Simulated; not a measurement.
# TiSi under changes of volume

One of the cells (14.684 Å³/atom); the others are scaled copies at fixed shape and fractional positions:

```
Ti Si
1.0
     3.79895    0.00000    0.00000
     0.00000    1.80670    2.13948
     0.00000   -1.80670    2.13948
Ti Si
1 1
Direct
  0.00000 0.04484 0.04484
  0.50000 0.55666 0.55666
```

The cell comes from a database or a generator and needn't be the stable form of this composition.

| Property | Result |
| --- | --- |
| Program | unnamed code |
| Functional | LDA |
| Potentials or basis | built-in PAW |
| Cutoff | 420 eV (not typed: the program's choice for these potentials) |
| k mesh | 7 × 10 × 10 |
| Occupations | fermi-dirac, width 0.05 eV |
| Spin | no spin polarisation |

| volume (Å³/atom) | energy over the lowest point (meV/atom) | pressure (GPa) | largest force (eV/Å) |
| --- | --- | --- | --- |
| 13.803 | 0.00 | 0.6 | 0.051 |
| 14.097 | 1.91 | -2.6 | 0.045 |
| 14.391 | 9.32 | -5.4 | 0.039 |
| 14.684 | 21.68 | -8.0 | 0.033 |
| 14.978 | 38.52 | -10.3 | 0.027 |
| 15.272 | ? | ? | ? |
| 15.566 | 83.82 | -14.2 | 0.015 |

Task: What does the run at 15.272 Å³/atom give?

Result: Energy over the lowest point 59.37 meV/atom; pressure -12.4 GPa; largest force 0.021 eV/Å.

Worked out: A Birch-Murnaghan fit of order 3 (a polynomial in V^(-2/3)) to the other rows has its minimum at 13.85 Å³/atom with B0 = V·E''(V) = 155 GPa and B' = 4.1 at fixed shape and positions, which overstates the stiffness. It gives 59.37 meV/atom at 15.272 Å³/atom, against the run's 59.37, and -dE/dV = -12.4 GPa, against -12.4.

Energies are extrapolated to zero smearing.

Caveats: the PAW data sets come from PBE, with cores solved anew for the run's functional, which leaves a small shift of forces and pressure.

Cost: 7 timed runs behind this (LDA single point; inputs of 2 atoms) took 2.3 to 3.3 s of wall time each (median 3.1 s), on 2 threads of Arm Neoverse V1. Launch command: `dft run input.yaml --threads 2 --pin off --max-ram 5632MiB --backend cpu --events-out ev --progress --plain --runs-dir out`. The hosts were shared, and the program was a development build.
